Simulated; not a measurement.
Ta2C:

```
Ta C
1.0
     3.10590    0.00000    0.00000
    -1.55295    2.68979    0.00000
     0.00000    0.00000    4.94640
Ta C
2 1
Direct
  0.66667 0.33333 0.74799
  0.33333 0.66667 0.25201
  0.00000 0.00000 0.00000
```

Base run:

| Property | Result |
| --- | --- |
| Program | unnamed code |
| Functional | PBEsol |
| Potentials or basis | all-electron LAPW, scalar-relativistic |
| Cutoff | 316 eV (chosen from the basis error) |
| Basis error allowed | 0.002 eV/atom |
| k mesh | 8 × 8 × 4 |
| Occupations | fermi-dirac, width 0.05 eV |
| Spin | no spin polarisation |

Its results: pressure -3.1 GPa; largest force 0.037 eV/Å.

The run is repeated on the same cell with these changes: potentials or basis from all-electron LAPW, scalar-relativistic to all-electron LAPW, relativistic spinors; spin from no spin polarisation to spin-orbit coupling, no magnetisation. What comes out?

Pressure -3.5 GPa; largest force 0.013 eV/Å.

Caveats: the k mesh is thin for a metal, which can move the energy by tens of meV per atom.

Wall-clock times with 3 atoms in the input: PBEsol band structure, 20 s; PBEsol band structure with spin-orbit coupling, 2.9 min. They ran on 2 threads of AMD EPYC 7R43 (Zen 3). Each time covers all that its run computed. The hosts were shared, and the program was a development build.
